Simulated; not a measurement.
A vibration from a frozen displacement in SiC$_{2}$N$_{4}$

Method: DFT PBE, scalar-relativistic, plane waves, PAW. Cutoff 420 eV, Γ-centred 4×4×4 k-points, Gaussian smearing of 0.05 eV. No spin polarisation. Energies are free energies at this smearing, counted from the undisturbed cell; pressure is positive in compression.

Zero of the scan (relaxed at this level; it needn't be the usual structure):

```
Si C N
1.0
     6.68629    0.00000    0.00000
     0.00000    6.68629    0.00000
     0.00000    0.00000    6.68629
Si C N
2 4 8
Direct
  0.00000 0.00000 0.00000
  0.50000 0.50000 0.50000
  0.75000 0.75000 0.75000
  0.75000 0.25000 0.25000
  0.25000 0.25000 0.75000
  0.25000 0.75000 0.25000
  0.85436 0.85436 0.85436
  0.64564 0.35436 0.35436
  0.14564 0.14564 0.85436
  0.35436 0.64564 0.35436
  0.85436 0.14564 0.14564
  0.64564 0.64564 0.64564
  0.14564 0.85436 0.14564
  0.35436 0.35436 0.64564
```

Every Si atom is moved by x along the Cartesian unit vector (-0.577, -0.577, -0.577); the cell and all other atoms stay fixed. The cell's volume is 298.92 Å³; the moved atoms weigh 56.170 u together and the others 160.100 u. Some rows repeat others by symmetry and weren't run.

| x (Å) | ΔE (meV/cell) | total force on the moved atoms along the move (eV/Å) | pressure (GPa) |
| --- | --- | --- | --- |
| -0.5000 | 11520.31 | 64.5262 | 12.0051 |
| -0.4375 | 8016.96 | 48.2762 | 8.8964 |
| -0.3750 | 5408.39 | 35.7459 | 6.3366 |
| -0.3125 | 3488.61 | 26.1055 | 4.2792 |
| -0.2500 | 2099.96 | 18.6412 | 2.6752 |
| -0.1875 | 1125.73 | 12.7533 | 1.4791 |
| -0.1250 | 483.34 | 7.9475 | 0.6533 |
| -0.0625 | 118.35 | 3.8135 | 0.1694 |
| 0.0000 | 0.00 | 0.0000 | 0.0100 |
| 0.0625 | 118.35 | -3.8135 | 0.1694 |
| 0.1250 | 483.34 | -7.9475 | 0.6533 |
| 0.1875 | 1125.73 | -12.7533 | 1.4791 |
| 0.2500 | 2099.96 | -18.6412 | 2.6752 |
| 0.3125 | 3488.61 | -26.1055 | 4.2792 |
| 0.3750 | 5408.39 | -35.7459 | 6.3366 |
| 0.4375 | 8016.96 | -48.2762 | 8.8964 |
| 0.5000 | 11520.31 | -64.5262 | 12.0051 |

Question: What frequency belongs to this motion?

Answer: The force constant is k = −dF/dx = 61.015 eV/Å², from the parabola through x = -0.0625, 0 and 0.0625. In every cell the moved atoms swing against the rest, so the mass is μ = m₁m₂/(m₁ + m₂) = 41.581 u, and ν̃ = 521.5 cm⁻¹ × √(|k|/μ) = 632 cm⁻¹. The pattern needn't be a normal mode: ν̃² is then a weighted mean of the squared nonzero frequencies at the zone centre of this cell, taken without macroscopic field, so it lies between the lowest and the highest of them.

Question: How far does the harmonic law reach?

Answer: At x = -0.500 Å, kx²/2 = 7626.91 meV against the computed 11520.31 meV (+51.0 %): the well stiffens in this direction at large amplitude.

Question: The pressure changes with x². What does that say about the frequency under compression?

Answer: With E = k(V)x²/2, k ∝ V^(−2γ) and x scaling with the cell as V^(1/3), P − P0 = −∂E/∂V = (2γ − 2/3) ΔE/V. At x = 0.1250 Å, V(P − P0) = 298.92 × 0.64326 / 160.2 eV = 1200.14 meV and ΔE = 483.34 meV, so γ = 1/3 + V(P − P0)/(2ΔE) = 1.57. This is the Grüneisen parameter of the motion under uniform scaling of the cell: shrinking the cell evenly by 1 % in volume raises the frequency by about 1.57 %.

Cost: 9 runs of about 3.1 core-minutes in all, on Intel Xeon Processor @ 2.70GHz (shared hosts).

The cell describes two interpenetrating networks of tetrahedral Si joined by linear N=C=N bridges, and the steep well with its 632 cm⁻¹ mainly measures the stiffness of the short, polar Si–N bonds. The C=N bonds keep their length in this motion, so the high-lying antisymmetric NCN stretch is not what is being probed.

The two Si sites have oppositely oriented tetrahedra: as one Si runs head-on into a nitrogen, the other moves away from one and towards three. Their odd anharmonic terms cancel in the sum, so the even curve doesn't mean that a single Si sits in a symmetric well. What survives is the stiffening, as Pauli repulsion in the shortened bonds outweighs the softening of the stretched ones.

Uniform scaling forces the bonds themselves to shorten, whereas a real framework of this kind can also yield by bending at nitrogen, so the frequency would probably rise less under actual pressure. The positive curvature leaves open whether the straight Si–N–C bridges are stable against sideways buckling.
